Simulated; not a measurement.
# Stress against strain in CdCl₂

```xyz
3
Lattice="1.9267 1.1124 5.8192 -1.9267 1.1124 5.8192 0.0000 -2.2248 5.8192" Properties=species:S:1:pos:R:3 pbc="T T T"
Cd    0.0000    0.0000    0.0000
Cl    0.0000    0.0000   13.0932
Cl    0.0000    0.0000    4.3644
```

Atom numbers follow the list: Cd1, Cl2, Cl3.

The cell is COD entry 1011332, as deposited and not checked against the literature; nothing was relaxed. It is an old determination, and later ones may differ.

All numbers below come from DFT, PBEsol, all-electron LAPW, scalar-relativistic.

The runs use a Γ-centred 8×8×8 k mesh, Fermi–Dirac smearing of 0.02 eV, basis error target 1 meV/atom, no spin polarisation.

The strain is applied along the Cartesian axes of the cell as listed (the other components stay zero). Fractional coordinates are held (clamped ions).

σ is the change of stress from the unstrained cell, whose pressure is -1.43 GPa (positive in compression); in σ tension is positive, so slopes are stress–strain coefficients at that pressure.

Only quantities that a quadratic follows smoothly over the whole series are listed; rougher ones are left out.

| εzz | σzz (GPa) | σxx (GPa) |
| --- | --- | --- |
| -0.0200 | -1.15 | -0.73 |
| 0.0000 | 0.00 | 0.00 |
| 0.0100 | 0.55 | 0.33 |
| 0.0200 | 1.08 | 0.64 |

Q: Fit the series and read off the stiffness at zero strain.

A: Least-squares fits y = p0 + p1 x + p2 x² to the rows give σzz (GPa): p1 = 55.8, p2 = -89; σxx (GPa): p1 = 34.2, p2 = -110. So C33 = 56 GPa and C13 = 34 GPa, for these axes.

Q: One run, at εzz = -0.0100, is withheld. Predict its row.

A: The fits give -0.57, -0.35; the run gave -0.57, -0.35.

Run times: 5 timed runs behind this (inputs of 3 atoms) needed 27 to 38 s of wall time each (median 37 s), on one thread of Arm Neoverse V1 or Intel Xeon 6975P-C (Granite Rapids). Launch command: `dft run input.yaml --threads 1 --pin off --max-ram 4096MiB --backend cpu --events-out ev --progress --plain --runs-dir out`. The hosts were shared with other jobs. The program was a development build.
